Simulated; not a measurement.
**Ti2CN: equation of state with PBEsol**

The system is Ti2CN.

```
Ti N C
1.0
     1.51362    0.87389    4.95553
    -1.51362    0.87389    4.95553
     0.00000   -1.74778    4.95553
Ti N C
2 1 1
Direct
  0.25077 0.25077 0.25077
  0.74923 0.74923 0.74923
  0.50000 0.50000 0.50000
  0.00000 0.00000 0.00000
```

The cell comes from a database or a generator and needn't be the stable form of this composition.

```json
{
 "Program": "unnamed code",
 "Task": "equation of state",
 "Functional": "PBEsol",
 "Potentials or basis": "all-electron LAPW, scalar-relativistic",
 "Basis error allowed": "0.001 eV/atom",
 "k mesh": "10 × 10 × 10",
 "Occupations": "fermi-dirac, width 0.05 eV",
 "Spin": "no spin polarisation"
}
```

| Item | Value |
| --- | --- |
| Equilibrium volume | 9.59 Å³/atom |
| Bulk modulus at fixed shape and positions | 285 GPa |
| Pressure derivative of the bulk modulus | 4.2 |

Energy against volume, from the lowest point:
```csv
volume (Å³/atom),energy (meV/atom)
9.242,11.76
9.439,1.98
9.636,0.00
9.832,5.03
10.029,16.38
10.226,33.41
10.422,55.55
```

All runs of the series together: 3.3 min on 2 threads of Arm Neoverse V2, on a shared host.

Caveat: the cell was scaled at fixed shape and fractional positions, which overstates the stiffness of a crystal with free parameters, most of all of layers and chains.
